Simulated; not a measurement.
# TiH2: the effect of target pressure

Crystal: TiH2.

```
Ti H
1.0
    -1.59650    1.59650    2.13350
     1.59650   -1.59650    2.13350
     1.59650    1.59650   -2.13350
Ti H
1 2
Direct
  0.00000 0.00000 0.00000
  0.25000 0.75000 0.50000
  0.75000 0.25000 0.50000
```

Alike in all runs:

| Item | Value |
| --- | --- |
| Program | unnamed code |
| Task | relaxation of cell and atoms |
| Functional | r2SCAN |
| Potentials or basis | built-in PAW |
| Cutoff | 500 eV (not typed: the program's choice for these potentials) |
| k mesh | 12 × 12 × 12 |
| Occupations | fermi-dirac, width 0.05 eV |
| Spin | no spin polarisation |

Each run relaxes the cell or the atoms first.

```csv
target pressure,relaxed volume (Å³/atom)
0 GPa,7.10
2 GPa,7.01
5 GPa,?
10 GPa,6.68
20 GPa,6.36
30 GPa,6.09
```

**Question.** What does the run with target pressure 5 GPa give?

**Answer.** Relaxed volume 6.88 Å³/atom.

Worked out: In Murnaghan's law V^(-B') rises as a straight line in P. The other rows fit best with B' = 3.5, V0 = 7.10 Å³/atom and B0 = 148 GPa, which gives 6.88 Å³/atom at 5 GPa, against the run's 6.88.

Caveats: the plane-wave basis is chosen anew once the cell has moved, so the energies of steps on either side of that aren't comparable; the PAW data sets come from PBE, with cores solved anew for the run's functional, which leaves a small shift of forces and pressure; the volume moved by over 15 % (some runs).

Timing: 6 timed runs behind this (r2SCAN cell relaxation; inputs of 3 atoms) took 14 to 23 s of wall time each (median 19 s), on 2 threads of Arm Neoverse V2. Launch command: `dft run input.yaml --threads 2 --pin off --max-ram 5632MiB --backend cpu --events-out ev --progress --plain --runs-dir out`. The hosts were shared, and the program was a development build.
